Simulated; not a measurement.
Theory: DFT PBE, scalar-relativistic, plane waves, PAW. All cells share a 420 eV cutoff and Γ-centred k meshes spaced at most about 0.3 Å⁻¹ (about 0.25 or finer for metals, 2π included). No spin polarisation in the final relaxations.

These are static total energies at zero pressure. Lower structures may exist.

Task: Which of these relaxed structures of AlAs is the lowest in energy?
A.

```cif
data_structure
_symmetry_space_group_name_H-M 'P4/mmm'
_symmetry_Int_Tables_number 123
_cell_length_a 3.7293
_cell_length_b 3.7293
_cell_length_c 2.8115
_cell_angle_alpha 90.000
_cell_angle_beta 90.000
_cell_angle_gamma 90.000
_cell_volume 39.10
loop_
_atom_site_label
_atom_site_type_symbol
_atom_site_symmetry_multiplicity
_atom_site_Wyckoff_symbol
_atom_site_fract_x
_atom_site_fract_y
_atom_site_fract_z
_atom_site_occupancy
Al1 Al 1 d 0.50000 0.50000 0.50000 1
As1 As 1 b 0.00000 0.00000 0.50000 1
```

B.

```cif
data_structure
_symmetry_space_group_name_H-M 'F-43m'
_symmetry_Int_Tables_number 216
_cell_length_a 5.7276
_cell_length_b 5.7276
_cell_length_c 5.7276
_cell_angle_alpha 90.000
_cell_angle_beta 90.000
_cell_angle_gamma 90.000
_cell_volume 187.90
loop_
_atom_site_label
_atom_site_type_symbol
_atom_site_symmetry_multiplicity
_atom_site_Wyckoff_symbol
_atom_site_fract_x
_atom_site_fract_y
_atom_site_fract_z
_atom_site_occupancy
Al1 Al 4 a 0.00000 0.00000 0.00000 1
As1 As 4 c 0.25000 0.25000 0.25000 1
```

C.

```cif
data_structure
_symmetry_space_group_name_H-M 'P6_3/mmc'
_symmetry_Int_Tables_number 194
_cell_length_a 3.7910
_cell_length_b 3.7910
_cell_length_c 5.9650
_cell_angle_alpha 90.000
_cell_angle_beta 90.000
_cell_angle_gamma 120.000
_cell_volume 74.24
loop_
_atom_site_label
_atom_site_type_symbol
_atom_site_symmetry_multiplicity
_atom_site_Wyckoff_symbol
_atom_site_fract_x
_atom_site_fract_y
_atom_site_fract_z
_atom_site_occupancy
Al1 Al 2 a 0.00000 0.00000 0.50000 1
As1 As 2 c 0.66667 0.33333 0.75000 1
```

D.

```cif
data_structure
_symmetry_space_group_name_H-M 'Fm-3m'
_symmetry_Int_Tables_number 225
_cell_length_a 5.3029
_cell_length_b 5.3029
_cell_length_c 5.3029
_cell_angle_alpha 90.000
_cell_angle_beta 90.000
_cell_angle_gamma 90.000
_cell_volume 149.12
loop_
_atom_site_label
_atom_site_type_symbol
_atom_site_symmetry_multiplicity
_atom_site_Wyckoff_symbol
_atom_site_fract_x
_atom_site_fract_y
_atom_site_fract_z
_atom_site_occupancy
Al1 Al 4 b 0.50000 0.00000 0.00000 1
As1 As 4 a 0.00000 0.00000 0.00000 1
```

Result: B. It has the zinc blende type, space group F-43m (No. 216); the next, C, with the nickel arsenide type, space group P6_3/mmc (No. 194), lies 245 meV/atom higher. Counting As atoms around Al (those within 1.25 times the shortest such distance or 1.15 times the sum of covalent radii), the lowest has Al 4 and the next has Al 6.

The F-43m cell at 23.5 Å³/atom was relaxed from a cell as deposited in COD. The P6_3/mmc cell at 18.6 Å³/atom was relaxed from a Materials Project cell. Cells relaxed within their symmetry can be saddle points. Some candidate types were left out of the draw beforehand, so a known form may be missing.

Timing: 4 of the runs behind this (PBE cell relaxation; inputs of 2 to 4 atoms) took 8.2 to 85 s of wall time each, on one thread of Arm Neoverse V1. Launch command: `dft run input.yaml --threads 1 --pin off --max-ram 2560MiB --backend cpu --events-out ev --progress --plain --runs-dir out`. The hosts were shared with other jobs. The program was a development build.
